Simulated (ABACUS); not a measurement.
## TaS2: equation of state with PBE

Crystal: TaS2.

```
Ta S
1.0
     3.35000    0.00000    0.00000
    -1.67500    2.90119    0.00000
     0.00000    0.00000    5.86000
Ta S
1 2
Cartesian
  0.0000 0.0000 0.0000
  1.6750 0.9671 4.3950
  0.0000 1.9341 1.4650
```

```json
{"Program": "ABACUS 3.10.1", "Task": "equation of state", "Functional": "PBE", "Potentials or basis": "PseudoDojo NC FR 0.4 PBE standard", "Cutoff": "1361 eV", "Density cutoff": "5442 eV", "Basis": "DZP LCAO (the cutoffs set its grid)", "k mesh": "6 × 6 × 3", "Occupations": "fermi-dirac, width 0.05 eV", "Spin": "spin-orbit coupling, no magnetisation", "Orbital files": "Ta Ta_confined-atom_7au_3s2p2d1f.orb, S S_confined-atom_7au_2s2p1d.orb", "Radial cutoff of the potentials (pseudo_rcut)": "10 bohr", "SCF threshold on the density": "1e-07", "Max SCF steps": "100", "Eigensolver": "genelpa", "Mixing": "broyden", "Mixing share": "0.4", "Symmetry key": "0", "Bands": "34"}
```

```
Equilibrium volume                        : 20.38 Å³/atom (rough: see the caveat)
Bulk modulus at fixed shape and positions : 124 GPa (rough)
```

Energy against volume, from the lowest point:
```
volume (Å³/atom)  energy (meV/atom)
          17.845             151.51
          18.605              68.55
          19.364              20.07
          20.123               0.00
```

All runs of the series together: 89 s on 4 threads of Intel(R) Xeon(R) Platinum 8488C (Sapphire Rapids) (shared host).

Caveat: the k mesh is coarse (spacing up to 0.36 Å⁻¹), so the values aren't converged; the atomic orbitals were generated for these runs and aren't a published set; the minimum lies near or beyond the end of the volumes run; the cell was scaled at fixed shape and fractional positions, which overstates the stiffness of a crystal with free parameters, most of all of layers and chains; this functional lacks dispersion, which binds the layers, so the pressure and a relaxed spacing across them are unreliable; the basis of atomic orbitals isn't converged, which shifts pressures, moduli and gaps.
